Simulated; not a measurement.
**NbRh: the effect of Hubbard term**

Crystal: NbRh.

```
Rh Nb
1.0
     2.84200    0.00000    0.00000
     0.00000    2.84200    0.00000
     0.00000    0.00000    3.80900
Rh Nb
1 1
Direct
  0.50000 0.50000 0.50000
  0.00000 0.00000 0.00000
```

Alike in all runs:

```yaml
Program: an electronic-structure code
Task: density of states
Functional: r2SCAN
Potentials_or_basis: all-electron LAPW, scalar-relativistic
Cutoff: 247 eV (chosen from the basis error)
Basis_error_allowed: 0.001 eV/atom
k_mesh: 9 × 9 × 7
Occupations: fermi-dirac, width 0.05 eV
Spin: no spin polarisation
```

| Hubbard term | pressure (GPa) |
| --- | --- |
| none | 3.7 |
| Nb d U = 2 eV, Rh d U = 2 eV | 5.0 |
| Nb d U = 3 eV, Rh d U = 3 eV | 5.9 |
| Nb d U = 4 eV, Rh d U = 4 eV | 7.6 |
| Nb d U = 5 eV, Rh d U = 5 eV | ? |
| Nb d U = 6 eV, Rh d U = 6 eV | 13.7 |
| Nb d U = 8 eV, Rh d U = 8 eV | 27.7 |

Q: What does the run with Hubbard term Nb d U = 5 eV, Rh d U = 5 eV give?

A: Pressure 10.2 GPa.

Worked out: A parabola through the other rows of the pressure, of slope 3.82 GPa per eV there, gives 11.0 GPa, against the run's 10.2.

Caveats: the density of states is complete only up to the lowest level of the last band computed; U is the effective U less J, on atomic orbitals that reach past the spheres (some runs); U without spin polarisation on a metal has little footing (some runs); the U is typed as a test and isn't derived for this compound (some runs).

Runs at the PBE level aren't shown here.

Timing: 7 timed runs behind this (inputs of 2 atoms) took 45 to 81 s of wall time each (median 61 s), on one thread of Arm Neoverse N1. Launch command: `dft run input.yaml --threads 1 --pin off --max-ram 3072MiB --backend cpu --events-out ev --progress --plain --runs-dir out`. The hosts were shared, and the program was a development build.
